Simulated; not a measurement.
Fe2C: computed DOS

Space group Pnnm (No. 58). a = 4.271 Å, b = 4.722 Å, c = 2.835 Å, α = 90.00°, β = 90.00°, γ = 90.00°
```csv
atom,site,symmetry,x,y,z
Fe,4g,..m,0.2530,0.6587,0.0000
C,2a,..2/m,0.0000,0.0000,0.0000
```

The runs use the primitive cell with vectors (4.271, 0.000, 0.000), (0.000, 4.722, 0.000), (0.000, 0.000, 2.835) Å, to which the k mesh refers.

The structure is orthorhombic, space group Pnnm (No. 58). Conventional cell: a = 4.271 Å, b = 4.722 Å, c = 2.835 Å, α = 90.00°, β = 90.00°, γ = 90.00°. Around Fe (site symmetry m) lie 3 C at 1.92 to 1.94 Å. C (site symmetry 2/m) has 6 Fe at 1.92 to 1.94 Å as nearest neighbours.

The cell is COD entry 1543664, which may be a prediction rather than a measurement; nothing was relaxed.

Other magnetic orders may lie lower; this is the state that the run reached.

Method: DFT, PBE, all-electron LAPW, scalar-relativistic.

Sampling and basis: a Γ-centred 7×6×10 k mesh, Fermi–Dirac smearing of 0.08 eV, basis error target 1 meV/atom, spin-polarised from start moments Fe1 3, Fe2 3, Fe3 3, Fe4 3 μB, ending with a cell moment of 6.50 μB.

States per eV and cell, averaged over 0.6 eV, from -13.0 to 6.6 eV, with energies (bin centres) from the Fermi level; empty bins are left out. The partial columns, the largest 5 alone, are projections on Löwdin-orthogonalised atomic shells (those that the program's projection atoms carry: the occupied ones and, for some elements, an empty d or f shell; other empty shells have no column), summed over atoms of an element and both spins. Weights on diffuse s and p shells depend on that basis and aren't pure angular character.

| E (eV) | spin-up | spin-down | Fe 3d | C 2p | Fe 4s | C 2s | Fe 3p |
| --- | --- | --- | --- | --- | --- | --- | --- |
| -12.8 | 0.75 | 0.77 | 0.13 | 0.03 | 0.45 | 0.88 | 0.02 |
| -12.2 | 1.14 | 1.15 | 0.29 | 0.04 | 0.39 | 1.52 | 0.02 |
| -11.6 | 0.98 | 0.93 | 0.34 | 0.01 | 0.13 | 1.40 | 0.02 |
| -7.4 | 0.68 | 0.11 | 0.24 | 0.40 | 0.13 | 0.01 | 0.00 |
| -6.8 | 2.39 | 1.63 | 1.21 | 2.03 | 0.61 | 0.09 | 0.02 |
| -6.2 | 0.99 | 1.58 | 0.87 | 1.29 | 0.30 | 0.07 | 0.01 |
| -5.6 | 2.32 | 1.22 | 1.54 | 1.72 | 0.18 | 0.05 | 0.02 |
| -5.0 | 3.16 | 2.42 | 2.48 | 2.86 | 0.12 | 0.02 | 0.04 |
| -4.4 | 0.73 | 2.71 | 1.54 | 1.75 | 0.06 | 0.01 | 0.03 |
| -3.8 | 3.60 | 0.34 | 3.38 | 0.28 | 0.16 | 0.02 | 0.01 |
| -3.2 | 3.39 | 0.44 | 3.39 | 0.13 | 0.21 | 0.01 | 0.00 |
| -2.6 | 3.54 | 3.30 | 6.13 | 0.15 | 0.29 | 0.03 | 0.01 |
| -2.0 | 3.64 | 3.05 | 6.12 | 0.14 | 0.22 | 0.01 | 0.00 |
| -1.4 | 6.81 | 2.76 | 9.11 | 0.19 | 0.13 | 0.01 | 0.00 |
| -0.8 | 3.07 | 2.48 | 5.21 | 0.16 | 0.08 | 0.03 | 0.00 |
| -0.2 | 1.34 | 3.13 | 4.04 | 0.24 | 0.07 | 0.04 | 0.00 |
| 0.4 | 0.84 | 5.61 | 5.97 | 0.26 | 0.07 | 0.05 | 0.00 |
| 1.0 | 0.70 | 3.74 | 3.94 | 0.30 | 0.07 | 0.06 | 0.00 |
| 1.6 | 2.19 | 1.73 | 2.56 | 0.92 | 0.16 | 0.15 | 0.01 |
| 2.2 | 2.23 | 0.77 | 1.59 | 1.10 | 0.11 | 0.09 | 0.01 |
| 2.8 | 0.97 | 2.63 | 2.08 | 1.16 | 0.13 | 0.12 | 0.01 |
| 3.4 | 0.50 | 2.47 | 1.60 | 1.07 | 0.10 | 0.06 | 0.01 |
| 4.0 | 0.41 | 0.83 | 0.55 | 0.49 | 0.06 | 0.03 | 0.00 |
| 4.6 | 0.34 | 0.50 | 0.29 | 0.30 | 0.07 | 0.04 | 0.00 |
| 5.2 | 0.61 | 0.38 | 0.21 | 0.22 | 0.20 | 0.08 | 0.00 |
| 5.8 | 1.32 | 0.69 | 0.33 | 0.35 | 0.54 | 0.26 | 0.00 |
| 6.4 | 0.89 | 1.52 | 0.39 | 0.37 | 0.69 | 0.28 | 0.00 |

Question: Which of the resolved shells contributes most within 0.3 eV of the Fermi level?

Answer: Fe 3d, with 91 % of all states there; C 2p follows with 5 %.

Question: Where is the centre of the filled Fe 3d states between -14 eV and the top of the filled states?

Answer: -2.74 eV from the Fermi level.

The run behind this (6 atoms in its input) took 2.1 min on 2 threads (processor not recorded). The program was a development build.
